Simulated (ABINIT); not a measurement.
Here is an ABINIT 10.8.3 (patched build) calculation.

The input run.abi:

```
# Pseudopotentials
pp_dirpath "./"
pseudos "As.upf, Ti.upf"

# Structure
acell 3*1.0
rprim
     6.7614935910     0.0000000000     0.0000000000
    -3.3807467955     5.8556252162     0.0000000000
     0.0000000000     0.0000000000    11.3505290973
ntypat 2
znucl 33 22
natom 4
typat 1 1 2 2
xred
     0.3333333300     0.6666666700     0.2500000000
     0.6666666700     0.3333333300     0.7500000000
     0.0000000000     0.0000000000     0.0000000000
     0.0000000000     0.0000000000     0.5000000000
chkprim 0
chksymtnons 0
tolsym 1.0e-6

# Plane-wave basis
ecut 42.0

# k points
kptopt 1
ngkpt 6 6 4
nshiftk 1
shiftk 0.0 0.0 0.0

# Exchange and correlation
ixc 7

# Bands and occupations
nband 33
occopt 3
tsmear 0.05 eV

# SCF cycle
nstep 100
tolvrs 1.0e-10

# Output
iomode 3
prtwf 0
prtden 0
prteig 0
prtebands 0
enunit 1
```

Potentials or basis: PseudoDojo NC SR LDA v0.4.1 standard.

Run with:

```console
$ mpirun --bind-to none -np 4 abinit run.abi > log 2>&1
```

Estimate the pressure.

0.0 GPa.

Estimate the band gap on the k mesh.

none (metal or under the smearing width).

Time and hardware: a run of the LDA single point behind this (4 atoms in its input) took 1.8 min of wall time on 4 MPI ranks of Arm Neoverse V1. The host was shared with other jobs.
